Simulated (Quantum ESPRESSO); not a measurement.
**MgTe: zone-centre phonons under several settings**

```xyz
4
Lattice="4.5200 0.0000 0.0000 -2.2600 3.9144 0.0000 0.0000 0.0000 7.3300" Properties=species:S:1:pos:R:3 pbc="T T T"
Te    2.2600    1.3048    6.4870
Te    0.0000    2.6096    2.8220
Mg    2.2600    1.3048    3.6650
Mg    0.0000    2.6096    0.0000
```

All runs used Quantum ESPRESSO 7.5; k mesh 4 × 4 × 2, shifted; relaxed cell; no spin polarisation; occupations smeared at first, fixed for the response.

```csv
level,potentials,cutoff (eV),volume (Å³/atom),lowest optical mode without the field (cm⁻¹),highest optical mode without the field (cm⁻¹),sum of the Born charges (e)
PBEsol,GBRV 1.5 PBEsol,612,?,?,?,?
PBE,SSSP 1.3 efficiency PBE,748,34.48,40,252,-0.37
LDA,JTH 2.0 LDA,490,32.28,37,267,-0.43
```

Task: What stands in the row left open?

Result: Volume 33.43 Å³/atom; lowest optical mode without the field 37 cm⁻¹; highest optical mode without the field 258 cm⁻¹; sum of the Born charges -0.42 e.

Caveats: all runs use coarse meshes; the cutoff is low for these files, which shifts pressure and relaxed volume (some runs).

For the row left open. Caveat: the k mesh is coarse (spacing up to 0.43 Å⁻¹), so the values aren't converged; the mesh is thin for the dielectric tensor, Born charges and intensities, which usually come out too large; the Born charges break their sum rule by 0.42 e, a sign of too thin a mesh.

The runs don't all hold the same shells in valence.

Wall-clock times: LDA phonon run, 5.8 min; PBE phonon run, 9.8 min; PBEsol phonon run, 13 min. They ran on one thread of Arm Neoverse V1. Each time covers all that its run computed. The hosts were shared, so the times are rough.
